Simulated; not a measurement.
NMR crystallography of LiHS: given against relaxed positions

Start: a structure deposited in the COD, atoms as given.

Space group Pmc2_1 (No. 26); a = 6.1493, b = 3.9379, c = 7.8337 Å.

| site | Wyckoff | site symmetry | x | y | z |
| --- | --- | --- | --- | --- | --- |
| Li | 4c | 1 | 0.2502 | 0.5005 | 0.7486 |
| H5 | 2a | m.. | 0.0000 | 0.9859 | 0.4339 |
| H7 | 2b | m.. | 0.5000 | 0.1245 | 0.9996 |
| S9 | 2b | m.. | 0.5000 | 0.4667 | 0.9998 |
| S11 | 2a | m.. | 0.0000 | 0.9976 | 0.2621 |

One atom of each set is listed.

The numbers come from a DFT calculation (PBE, plane waves and PAW, scalar-relativistic, 420 eV cutoff, Γ-centred 5×7×4 k-points, Fermi–Dirac smearing 0.02 eV).

The largest force at the start is 0.18 eV/Å. Relaxing the ions at fixed cell moves them by 0.049 Å at most (atom 5, H) and 0.022 Å rms. End positions:

Li (0.2497, 0.4988, 0.7483)
H5 (0.0000, 0.9983, 0.4348)
H7 (0.5000, 0.1247, 0.9999)
S9 (0.5000, 0.4685, 0.9995)
S11 (0.0000, 0.0011, 0.2619)

```csv
site,moved (Å),first shell before,first shell after,V_zz before (10²¹ V/m²),η before
Li,0.008,4 S at 2.48–2.51 Å,4 S at 2.49–2.50 Å,-0.027,0.62
H5,0.049,1 S at 1.35 Å,1 S at 1.35 Å,2.25,0.02
H7,0.002,1 S at 1.35 Å,1 S at 1.35 Å,2.24,0.02
S9,0.008,1 H at 1.35 Å,1 H at 1.35 Å,17.53,0.12
S11,0.014,1 H at 1.35 Å,1 H at 1.35 Å,17.42,0.13
```

**Question.** How do the gradients change?

**Answer.** 

```
site  V_zz after  η after  change of V_zz
  Li      -0.026     0.76            0.00
  H5        2.16     0.02           -0.09
  H7        2.17     0.02           -0.07
  S9       17.73     0.11           +0.20
 S11       17.68     0.13           +0.26
```

The largest change of V_zz is on S11, from 17.42 to 17.68. In per cent, |V_zz| changes by -4 to -3 on H, +1 on S (all sites that start above 0.5).

Run times: of two timed runs behind this (inputs of 12 atoms), the shorter took 43 s of wall time and the longer 80 s, on one thread of Arm Neoverse N1. Launch command: `dft run input.yaml --threads 1 --pin off --max-ram 2560MiB --backend cpu --events-out ev --progress --plain --runs-dir out`. The hosts were shared with other jobs. The program was a development build.
